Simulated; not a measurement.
# Mn3ZnN: levels along high-symmetry lines

```xyz
5
Lattice="3.9020 0.0000 0.0000 0.0000 3.9020 0.0000 0.0000 0.0000 3.9020" Properties=species:S:1:pos:R:3 pbc="T T T"
Mn    0.0000    1.9510    1.9510
Mn    1.9510    0.0000    1.9510
Mn    1.9510    1.9510    0.0000
Zn    0.0000    0.0000    0.0000
N     1.9510    1.9510    1.9510
```

Atoms are numbered in the order listed.

Conventional cell: a = 3.902 Å, b = 3.902 Å, c = 3.902 Å, α = 90.00°, β = 90.00°, γ = 90.00°. Mn (atom 1) is surrounded by 2 N at 1.95 Å. Zn (atom 4) is surrounded by 12 Mn at 2.76 Å. Around N (atom 5) lie 6 Mn at 1.95 Å.

The cell comes from COD entry 1009051, which wasn't checked; take it as a given geometry.

Runs of this kind can end on a higher state of the open shell or of the magnetic order, so this needn't be the ground state of the method.

Computed with an electronic-structure code, DFT, PBE, all-electron LAPW, scalar-relativistic.

The runs use a Γ-centred 9×9×9 k mesh, Fermi–Dirac smearing of 0.08 eV, basis error target 1 meV/atom, spin-polarised from start moments Mn1 4, Mn2 4, Mn3 4 μB, ending with a cell moment of 7.25 μB.

Points in fractions of the reciprocal vectors of this cell: Γ (0, 0, 0), X (0, 0.5, 0), M (0.5, 0.5, 0), R (0.5, 0.5, 0.5). The path joins them by straight lines in the order Γ–X–M–Γ–R–X–R–M; legs that retrace an earlier one aren't tabulated. Energies are in eV from the Fermi level.

(1) Metal or insulator at this level of theory?

(2) Tabulate bands 30 to 35 of the spin-down channel, counted from the lowest band of the run, along the path.

Results:

(1) No gap opens: metallic or semimetallic.

(2) 
```csv
k (1/Å),point,band 30,band 31,band 32,band 33,band 34,band 35
0.00,Γ,-1.66,-1.29,-1.29,1.01,1.01,1.22
0.20,,-1.60,-1.44,-1.18,0.89,1.01,1.07
0.40,,-1.51,-1.51,-0.88,0.55,0.89,0.89
0.60,,-1.47,-1.47,-0.48,0.36,0.90,0.90
0.81,X,-1.47,-1.47,-0.25,0.32,0.91,0.92
1.01,,-1.44,-1.34,-0.27,0.26,0.55,0.79
1.21,,-1.34,-0.94,-0.23,0.07,0.16,0.76
1.41,,-1.22,-0.51,-0.16,-0.12,-0.05,0.80
1.61,M,-1.15,-0.30,-0.30,-0.06,-0.06,0.76
1.89,,-1.29,-0.60,-0.29,-0.13,0.04,0.92
2.18,,-1.51,-1.12,-0.76,0.28,0.37,0.72
2.46,,-1.51,-1.44,-1.17,0.77,0.83,0.83
2.75,Γ,-1.66,-1.29,-1.29,1.01,1.01,1.22
3.10,,-1.55,-1.25,-1.25,0.52,0.78,0.78
3.45,,-1.72,-0.76,-0.76,0.13,0.46,0.46
3.79,,-1.62,-0.22,-0.22,0.08,0.08,0.12
4.14,R,-1.34,-0.27,-0.27,-0.27,0.00,0.00
4.43,,-1.38,-0.13,-0.12,-0.07,0.02,0.03
4.71,,-1.42,-0.57,-0.22,0.14,0.19,0.20
5.00,,-1.45,-1.19,-0.28,0.24,0.44,0.61
5.28,X,-1.47,-1.47,-0.25,0.32,0.91,0.92
6.42,R,-1.34,-0.27,-0.27,-0.27,0.00,0.00
6.62,,-1.30,-0.18,-0.09,-0.09,-0.03,-0.03
6.82,,-1.22,-0.11,-0.11,0.00,0.00,0.09
7.02,,-1.17,-0.23,-0.23,-0.03,-0.03,0.49
7.23,M,-1.15,-0.30,-0.30,-0.06,-0.06,0.76
```

The run behind this (5 atoms in its input) took 2.9 min of wall time on 2 threads (processor not recorded). The program was a development build.
